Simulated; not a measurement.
CdAs2: competing structures

Theory: DFT PBE, scalar-relativistic, plane waves, PAW. Settings: cutoff 420 eV, Γ-centred meshes no coarser than 0.19 Å⁻¹ for metals and 0.3 Å⁻¹ for insulators (2π included), Gaussian smearing.

These are static lattice energies at zero pressure. Larger cells and other orderings weren't all tried, so the list isn't exhaustive. For metals, differences of a few meV/atom aren't resolved. No dispersion correction is applied, so the spacing between layers, chains or molecules is poorly fixed, and with it the volume and density (CdAs2 P6_3/mmc). No run is spin-polarised.

| # | started from | space group | atoms | V (Å³/atom) | ΔE (meV/atom) | gap on mesh (eV) |
| --- | --- | --- | --- | --- | --- | --- |
| 1 | database cell | I4_122 (No. 98) | 6 | 26.3 | 0 | 0.21 |
| 2 | quartz type, changed | P3_221 (No. 154) | 9 | 27.8 | 197 | 0.17 |
| 3 | 2H molybdenite type, changed | P6_3/mmc (No. 194) | 6 | 28.6 | 334 | 0.00 |

The lowest structure: Space group I4_122 (No. 98), tetragonal, a = 8.143 Å, c = 4.757 Å. Cd has 4 As at 2.75 Å; As is coordinated by 2 As at 2.47 Å and 2 Cd at 2.75 Å. Its energy against the elements is -0.087 eV/atom. Formation energies are uncorrected and refer to the lowest elemental structures computed at the same level.

```cif
data_structure
_symmetry_space_group_name_H-M 'I4_122'
_symmetry_Int_Tables_number 98
_cell_length_a 8.1431
_cell_length_b 8.1431
_cell_length_c 4.7571
_cell_angle_alpha 90.000
_cell_angle_beta 90.000
_cell_angle_gamma 90.000
_cell_volume 315.45
loop_
_atom_site_label
_atom_site_type_symbol
_atom_site_symmetry_multiplicity
_atom_site_Wyckoff_symbol
_atom_site_fract_x
_atom_site_fract_y
_atom_site_fract_z
_atom_site_occupancy
Cd1 Cd 4 a 0.00000 0.50000 0.25000 1
As1 As 8 f 0.93796 0.75000 0.62500 1
```

The second: Space group P3_221 (No. 154), trigonal, a = 6.286 Å, c = 7.309 Å. Around Cd lie 2 As at 2.65 Å and 2 As at 2.95 Å; As is coordinated by 2 As at 2.48–2.52 Å, 1 Cd at 2.65 Å and 1 Cd at 2.95 Å.

Run times: 7 of the runs behind this (inputs of 2 to 9 atoms) took 3.1 s to 9.7 min of wall time each (median 16 s), on 1 to 2 threads of Arm Neoverse V1 or Intel Xeon at 2.5 GHz (Skylake/Cascade Lake), where recorded. Launch command of the longest: `dft run input.yaml --threads 1 --pin off --max-ram 2560MiB --backend cpu --events-out ev --progress --plain --runs-dir out`. Some hosts were shared, so the times are rough. The program was a development build.
